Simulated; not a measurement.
Runs of the program on Ac. The structure is cubic, space group Fm-3m (No. 225). The conventional cell has a = 5.311 Å, b = 5.311 Å, c = 5.311 Å, α = 90.00°, β = 90.00°, γ = 90.00°. Ac (site symmetry m-3m) has 12 Ac at 3.76 Å as nearest neighbours.

```csv
task,level,potentials or basis,spin,cell,k mesh,cutoff (eV),smearing,points for each segment of the path,broadening,atoms under strain,other keys,gap on the mesh (eV),pressure (GPa)
single point,PBE,built-in PAW earlier set,"SOC, no magnetisation",as given,9 × 9 × 9,590,gaussian 0.1 eV,-,-,-,-,none,6.3
band structure,PBE+D4,NC,"SOC, no magnetisation",as given,9 × 9 × 9,1530,fermi-dirac 0.15 eV,14,-,-,hamiltonian.dispersion = d4,none,(a)
optical spectrum,SVWN5,built-in PAW earlier set,off,as given,9 × 9 × 9,590,fermi-dirac 0.15 eV,-,0.1 eV,-,-,none,-
elastic constants,PBE+D3(BJ)-ATM,built-in PAW earlier set,off,volume scaled by 1.04,6 × 6 × 6,630,gaussian 0.025 eV,-,-,clamped,scf.occupations.method = gaussian; scf.occupations.width = 0.025; …,none,-0.2
```

**Question.** Fill in the values left out.

**Answer.** (a) -0.9.

Caveats: pairwise dispersion overbinds metals, which lowers pressure and volume (some runs); spin-orbit coupling is left out, which moves the levels of the heavy elements (some runs); spectra need much finer meshes, so this one isn't converged (some runs); independent-particle spectra lack excitons (some runs); the intraband (Drude) part of a metal's response may be missing (some runs); the PAW data sets come from PBE, with cores solved anew for the run's functional, which leaves a small shift of forces and pressure (some runs); elastic constants of metals need much finer meshes, so these are rough (some runs).

A k mesh can miss the band edges, and rows without SOC leave out spin-orbit coupling on Ac.

A gap of «none» marks a metal or a gap under the smearing width.

The runs don't all hold the same shells in valence.

Cost: 4 timed runs behind this took 7 s to 2.2 min of wall time each, on 2 threads of Arm Neoverse V1. Among them: PBE elastic-constant run, 7 s; PBE single point with spin-orbit coupling, 12 s. Launch command: `dft run input.yaml --threads 2 --pin off --max-ram 5120MiB --backend cpu --events-out ev --progress --plain --runs-dir out`. The times give a sense of scale, and aren't a controlled comparison. The hosts were shared, and the program was a development build.
